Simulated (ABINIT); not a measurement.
# TlBr: single point with LDA

TlBr:

```xyz
2
Lattice="3.9800 0.0000 0.0000 0.0000 3.9800 0.0000 0.0000 0.0000 3.9800" Properties=species:S:1:pos:R:3 pbc="T T T"
Tl    0.0000    0.0000    0.0000
Br    1.9900    1.9900    1.9900
```

```yaml
Program: ABINIT 10.8.3 (patched build)
Task: single point
Functional: LDA
Potentials_or_basis: PseudoDojo NC SR LDA v0.4.1 standard
Cutoff: 707 eV
k_mesh: 5 × 5 × 5
Occupations: fermi-dirac, width 0.05 eV
Spin: no spin polarisation
```

- Pressure: -3.0 GPa
- Band gap on the k mesh: 2.44 eV, indirect (least direct gap 2.50 eV)
- Valence electrons inside the program's atomic spheres: Tl 9.43; Br 4.24

Levels at points of the mesh, in eV from the valence-band top:
```tsv
k point	band 8	band 9	band 10	band 11	band 12	band 13
(0.00, 0.00, 0.00)	-1.04	-1.04	-1.04	7.13	7.13	7.33
```

Wall time 8.8 s on 1 thread of Arm Neoverse V2, on a shared host, peak memory 0.06 GiB.

Caveat: spin-orbit coupling is left out, which as a rule narrows the gap of such compounds by several tenths of an eV; an odd mesh through Γ misses points on the zone boundary, where band edges often lie.
